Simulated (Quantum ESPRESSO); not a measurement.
# TiMo (Cmmm) in Quantum ESPRESSO: reference runs

Reference runs on TiMo: the cell as given, then over a range of volumes.

Program: Quantum ESPRESSO 7.5. These are calculated values, not measurements. Logs are shortened: lines on timing, memory, paths and dates and some standing lists are left out, and cuts for length are marked.

## 1. Starting point

The structure is orthorhombic, space group Cmmm (No. 65). Conventional cell: a = 3.187 Å, b = 4.721 Å, c = 4.251 Å, α = 90.00°, β = 90.00°, γ = 90.00°. Mo (site symmetry mmm) is surrounded by 4 Ti at 2.66 Å and 4 Mo at 2.85 Å. Ti (site symmetry mmm) has 4 Mo at 2.66 Å and 4 Ti at 2.85 Å as nearest neighbours.

The cell comes from a database or a generator and needn't be the stable form of this composition.

## 2. Single point, PBE

File pw.in:

```
&CONTROL
  calculation = 'scf'
  prefix = 'pwscf'
  outdir = './tmp'
  pseudo_dir = './pseudo'
  tprnfor = .true.
  tstress = .true.
  disk_io = 'low'
/
&SYSTEM
  ibrav = 0
  celldm(1) = 8
  nat = 2
  ntyp = 2
  ecutwfc = 60
  ecutrho = 440
  nbnd = 20
  occupations = 'smearing'
  smearing = 'fd'
  degauss = 0.00367493
/
&ELECTRONS
  conv_thr = 4d-10
  electron_maxstep = 120
  mixing_beta = 0.5
/
ATOMIC_SPECIES
Mo    95.9500 Mo_ONCV_PBE-1.0.oncvpsp.upf
Ti    47.8670 ti_pbe_v1.4.uspp.F.UPF
CELL_PARAMETERS alat
  0.3764268299840  -0.5575690893728   0.0000000000000
  0.3764268299840   0.5575690893728   0.0000000000000
  0.0000000000000   0.0000000000000   1.0040874341854
ATOMIC_POSITIONS crystal
Mo     0.0000000000    0.0000000000    0.0000000000
Ti     0.5000000000    0.5000000000    0.5000000000
K_POINTS automatic
10 10 6 0 0 0
```

File pp_density.in:

```
&INPUTPP
  prefix = 'pwscf'
  outdir = './tmp'
  filplot = 'density.dat'
  plot_num = 0
/
&PLOT
  nfile = 1
  filepp(1) = 'density.dat'
  iflag = 3
  output_format = 6
  fileout = 'density.cube'
/
```

File pp_potential.in:

```
&INPUTPP
  prefix = 'pwscf'
  outdir = './tmp'
  filplot = 'potential.dat'
  plot_num = 11
/
&PLOT
  nfile = 1
  filepp(1) = 'potential.dat'
  iflag = 3
  output_format = 6
  fileout = 'potential.cube'
/
```

Potentials or basis: SSSP 1.3 efficiency PBE.

Started as:

```console
$ OMP_NUM_THREADS=1 mpirun -n 2 pw.x -nk 2 -in pw.in > pw.out
$ OMP_NUM_THREADS=1 mpirun -n 1 pp.x -in pp_density.in > pp_density.out
$ OMP_NUM_THREADS=1 mpirun -n 1 pp.x -in pp_potential.in > pp_potential.out
```

pw.out:

```text
This program is part of the open-source Quantum ESPRESSO suite
     for quantum simulation of materials; please cite
[... 13 lines left out ...]
     --------------------
     sticks:   dense  smooth     PW     G-vecs:    dense   smooth      PW
     Sum         933     511    173                33557    13557    2547

     Using Slab Decomposition

     bravais-lattice index     =            0
     lattice parameter (alat)  =       8.0000  a.u.
     unit-cell volume          =     215.7997 (a.u.)^3
     number of atoms/cell      =            2
     number of atomic types    =            2
     number of electrons       =        26.00
     number of Kohn-Sham states=           20
     kinetic-energy cutoff     =      60.0000  Ry
     charge density cutoff     =     440.0000  Ry
     scf convergence threshold =      4.0E-10
     mixing beta               =       0.5000
     number of iterations used =            8  plain     mixing
     Exchange-correlation=  SLA  PW   PBX  PBC
                           (   1   4   3   4   0   0   0)

     celldm(1)=   8.000000  celldm(2)=   0.000000  celldm(3)=   0.000000
     celldm(4)=   0.000000  celldm(5)=   0.000000  celldm(6)=   0.000000

     crystal axes: (cart. coord. in units of alat)
               a(1) = (   0.376427  -0.557569   0.000000 )
               a(2) = (   0.376427   0.557569   0.000000 )
               a(3) = (   0.000000   0.000000   1.004087 )

     reciprocal axes: (cart. coord. in units 2 pi/alat)
               b(1) = (  1.328279 -0.896750  0.000000 )
               b(2) = (  1.328279  0.896750 -0.000000 )
               b(3) = ( -0.000000  0.000000  0.995929 )

     PseudoPot. # 1 for Mo read from file:
     Mo_ONCV_PBE-1.0.oncvpsp.upf
     Pseudo is Norm-conserving, Zval = 14.0
     Generated using ONCVPSP code by D. R. Hamann
     Using radial grid of 1526 points,  6 beta functions with:
                l(1) =   0
                l(2) =   0
                l(3) =   1
                l(4) =   1
                l(5) =   2
                l(6) =   2

     PseudoPot. # 2 for Ti read from file:
     ti_pbe_v1.4.uspp.F.UPF
     Pseudo is Ultrasoft + core correction, Zval = 12.0
     Generated by new atomic code, or converted to UPF format
     Using radial grid of  851 points,  6 beta functions with:
                l(1) =   0
                l(2) =   0
                l(3) =   1
                l(4) =   1
                l(5) =   2
                l(6) =   2
     Q(r) pseudized with  6 coefficients,  rinner =    1.000   1.000   1.000
                                                       1.000   1.000

     atomic species   valence    mass     pseudopotential
     Mo               14.00    95.95000     Mo( 1.00)
     Ti               12.00    47.86700     Ti( 1.00)

      8 Sym. Ops., with inversion, found

   Cartesian axes

     site n.     atom                  positions (alat units)
         1        Mo     tau(   1) = (   0.0000000   0.0000000   0.0000000  )
         2        Ti     tau(   2) = (   0.3764268   0.0000000   0.5020437  )

     number of k points=   124  Fermi-Dirac smearing, width (Ry)=  0.0037

     Number of k-points >= 100: set verbosity='high' to print them.

     Dense  grid:    33557 G-vectors     FFT dimensions: (  36,  36,  54)

     Smooth grid:    13557 G-vectors     FFT dimensions: (  27,  27,  40)

     Check: negative core charge=   -0.000003

     Initial potential from superposition of free atoms

     starting charge      24.9990, renormalised to      26.0000

     negative rho (up, down):  9.607E-04 0.000E+00
     Starting wfcs are   20 randomized atomic wfcs

     Self-consistent Calculation

     iteration #  1     ecut=    60.00 Ry     beta= 0.50
     Davidson diagonalization with overlap
     ethr =  1.00E-02,  avg # of iterations =  3.1

     negative rho (up, down):  4.172E-04 0.000E+00

     total energy              =    -254.28836284 Ry
     estimated scf accuracy    <       3.64489254 Ry

     iteration #  2     ecut=    60.00 Ry     beta= 0.50
     Davidson diagonalization with overlap
     ethr =  1.00E-02,  avg # of iterations =  2.8

     negative rho (up, down):  5.095E-04 0.000E+00

     total energy              =    -255.70194997 Ry
     estimated scf accuracy    <      13.05636557 Ry

     iteration #  3     ecut=    60.00 Ry     beta= 0.50
     Davidson diagonalization with overlap
     ethr =  1.00E-02,  avg # of iterations =  2.2

     negative rho (up, down):  5.050E-04 0.000E+00

     total energy              =    -256.61583557 Ry
     estimated scf accuracy    <       1.39439074 Ry

     iteration #  4     ecut=    60.00 Ry     beta= 0.50
     Davidson diagonalization with overlap
     ethr =  5.36E-03,  avg # of iterations =  1.0

     negative rho (up, down):  5.438E-04 0.000E+00

     total energy              =    -256.52489164 Ry
     estimated scf accuracy    <       1.47388044 Ry

     iteration #  5     ecut=    60.00 Ry     beta= 0.50
     Davidson diagonalization with overlap
     ethr =  5.36E-03,  avg # of iterations =  1.1

     negative rho (up, down):  8.361E-04 0.000E+00

     total energy              =    -256.27799169 Ry
     estimated scf accuracy    <       0.94040089 Ry
[... 64 lines left out ...]
     iteration # 13     ecut=    60.00 Ry     beta= 0.50
     Davidson diagonalization with overlap
     ethr =  4.78E-08,  avg # of iterations =  2.1

     negative rho (up, down):  5.553E-04 0.000E+00

     total energy              =    -256.40875562 Ry
     estimated scf accuracy    <       0.00000691 Ry

     iteration # 14     ecut=    60.00 Ry     beta= 0.50
     Davidson diagonalization with overlap
     ethr =  2.66E-08,  avg # of iterations =  1.0

     negative rho (up, down):  5.554E-04 0.000E+00

     total energy              =    -256.40875606 Ry
     estimated scf accuracy    <       0.00000009 Ry

     iteration # 15     ecut=    60.00 Ry     beta= 0.50
     Davidson diagonalization with overlap
     ethr =  3.63E-10,  avg # of iterations =  1.6

     negative rho (up, down):  5.555E-04 0.000E+00

     total energy              =    -256.40875607 Ry
     estimated scf accuracy    <       0.00000001 Ry

     iteration # 16     ecut=    60.00 Ry     beta= 0.50
     Davidson diagonalization with overlap
     ethr =  4.66E-11,  avg # of iterations =  1.5

     negative rho (up, down):  5.555E-04 0.000E+00

     End of self-consistent calculation

     Number of k-points >= 100: set verbosity='high' to print the bands.

     the Fermi energy is    17.2780 ev

!    total energy              =    -256.40875607 Ry
     estimated scf accuracy    <          6.6E-11 Ry
     smearing contrib. (-TS)   =      -0.00133002 Ry
     internal energy E=F+TS    =    -256.40742605 Ry

     The total energy is F=E-TS. E is the sum of the following terms:
     one-electron contribution =     -59.50122051 Ry
     hartree contribution      =      42.24780182 Ry
     xc contribution           =     -33.75037503 Ry
     ewald contribution        =    -205.40363233 Ry

     convergence has been achieved in  16 iterations

     negative rho (up, down):  5.555E-04 0.000E+00

     Forces acting on atoms (cartesian axes, Ry/au):

     atom    1 type  1   force =     0.00000000    0.00000000    0.00000000
     atom    2 type  2   force =     0.00000000    0.00000000    0.00000000

     Total force =     0.000000     Total SCF correction =     0.000000

     Computing stress (Cartesian axis) and pressure

     negative rho (up, down):  5.555E-04 0.000E+00
          total   stress  (Ry/bohr**3)                   (kbar)     P=       -4.79
  -0.00002378  -0.00000000   0.00000000           -3.50       -0.00        0.00
  -0.00000000  -0.00011915   0.00000000           -0.00      -17.53        0.00
   0.00000000   0.00000000   0.00004529            0.00        0.00        6.66

=------------------------------------------------------------------------------=
   JOB DONE.
=------------------------------------------------------------------------------=
```

pp_density.out:

```text
This program is part of the open-source Quantum ESPRESSO suite
     for quantum simulation of materials; please cite
         "P. Giannozzi et al., J. Phys.:Condens. Matter 21 395502 (2009);
         "P. Giannozzi et al., J. Phys.:Condens. Matter 29 465901 (2017);
         "P. Giannozzi et al., J. Chem. Phys. 152 154105 (2020);
     in publications or presentations arising from this work. More details at

     IMPORTANT: XC functional enforced from input :
     Exchange-correlation= PBE
                           (   1   4   3   4   0   0   0)
     Any further DFT definition will be discarded
     Please, verify this is what you really want

     G-vector sticks info
     --------------------
     sticks:   dense  smooth     PW     G-vecs:    dense   smooth      PW
     Sum         933     511    173                33557    13557    2547

     Using Slab Decomposition

     Check: negative core charge=   -0.000003

     negative rho (up, down):  5.555E-04 0.000E+00

     Calling punch_plot, plot_num =   0
     Writing data to file  density.dat
     Reading data from file  density.dat

     Writing data to be plotted to file density.cube
     Plot Type: 3D                     Output format: Gaussian cube

=------------------------------------------------------------------------------=
   JOB DONE.
=------------------------------------------------------------------------------=
```

Run time: 44 s. Hardware: 2 MPI ranks of AMD EPYC 7R43 (Zen 3), shared host; peak memory 0.28 GiB.

What came out:

- Free energy: -3488.6188 eV
- Pressure: -0.5 GPa
- Band gap on the k mesh: none (metal or under the smearing width)

Stress tensor (GPa, compression positive):
```
-0.35  0.00  0.00
 0.00 -1.75  0.00
 0.00  0.00  0.67
```

## 3. Single point, PBE, 15.03 Å³/atom

Edit pw.in of step 2 so:

```diff
@@ -5,5 +5,4 @@
   pseudo_dir = './pseudo'
-  tprnfor = .true.
   tstress = .true.
-  disk_io = 'low'
+  disk_io = 'nowf'
 /
@@ -11,3 +10,2 @@
   ibrav = 0
-  celldm(1) = 8
   nat = 2
@@ -29,6 +27,6 @@
 Ti    47.8670 ti_pbe_v1.4.uspp.F.UPF
-CELL_PARAMETERS alat
-  0.3764268299840  -0.5575690893728   0.0000000000000
-  0.3764268299840   0.5575690893728   0.0000000000000
-  0.0000000000000   0.0000000000000   1.0040874341854
+CELL_PARAMETERS angstrom
+   1.5610409944   -2.3122374295    0.0000000000
+   1.5610409944    2.3122374295    0.0000000000
+   0.0000000000    0.0000000000    4.1639477367
 ATOMIC_POSITIONS crystal
```

Potentials or basis: SSSP 1.3 efficiency PBE.

Started as:

```console
$ OMP_NUM_THREADS=1 mpirun -n 2 pw.x -nk 2 -in pw.in > pw.out
```

Wall time 26 s (2 MPI ranks of AMD EPYC 7R43 (Zen 3), shared host); peak memory 0.28 GiB.

It converged, with:

```yaml
Free_energy: -3488.5555 eV
Pressure: 11.6 GPa
Band_gap_on_the_k_mesh: none (metal or under the smearing width)
```

## 4. Single point, PBE, 15.35 Å³/atom

Edit pw.in of step 3 so:

```diff
@@ -28,5 +28,5 @@
 CELL_PARAMETERS angstrom
-   1.5610409944   -2.3122374295    0.0000000000
-   1.5610409944    2.3122374295    0.0000000000
-   0.0000000000    0.0000000000    4.1639477367
+   1.5720346031   -2.3285213281    0.0000000000
+   1.5720346031    2.3285213281    0.0000000000
+   0.0000000000    0.0000000000    4.1932722785
 ATOMIC_POSITIONS crystal
```

Started as:

```console
$ OMP_NUM_THREADS=1 mpirun -n 2 pw.x -nk 2 -in pw.in > pw.out
```

Run time: 44 s. Hardware: 2 MPI ranks of AMD EPYC 7R43 (Zen 3), shared host; peak memory 0.28 GiB.

The run converged. Its results:

```
Free energy            : -3488.5929 eV
Pressure               : 7.1 GPa
Band gap on the k mesh : none (metal or under the smearing width)
```

## 5. Single point, PBE, 15.67 Å³/atom

Edit pw.in of step 4 so:

```diff
@@ -28,5 +28,5 @@
 CELL_PARAMETERS angstrom
-   1.5720346031   -2.3285213281    0.0000000000
-   1.5720346031    2.3285213281    0.0000000000
-   0.0000000000    0.0000000000    4.1932722785
+   1.5828765636   -2.3445806034    0.0000000000
+   1.5828765636    2.3445806034    0.0000000000
+   0.0000000000    0.0000000000    4.2221923116
 ATOMIC_POSITIONS crystal
```

Started as:

```console
$ OMP_NUM_THREADS=1 mpirun -n 2 pw.x -nk 2 -in pw.in > pw.out
```

Run time: 40 s. Hardware: 2 MPI ranks of AMD EPYC 7R43 (Zen 3), shared host; peak memory 0.28 GiB.

It converged, with:

| Quantity | Value |
| --- | --- |
| Free energy | -3488.6135 eV |
| Pressure | 3.2 GPa |
| Band gap on the k mesh | none (metal or under the smearing width) |

(Part 1 of 2 ends here.)
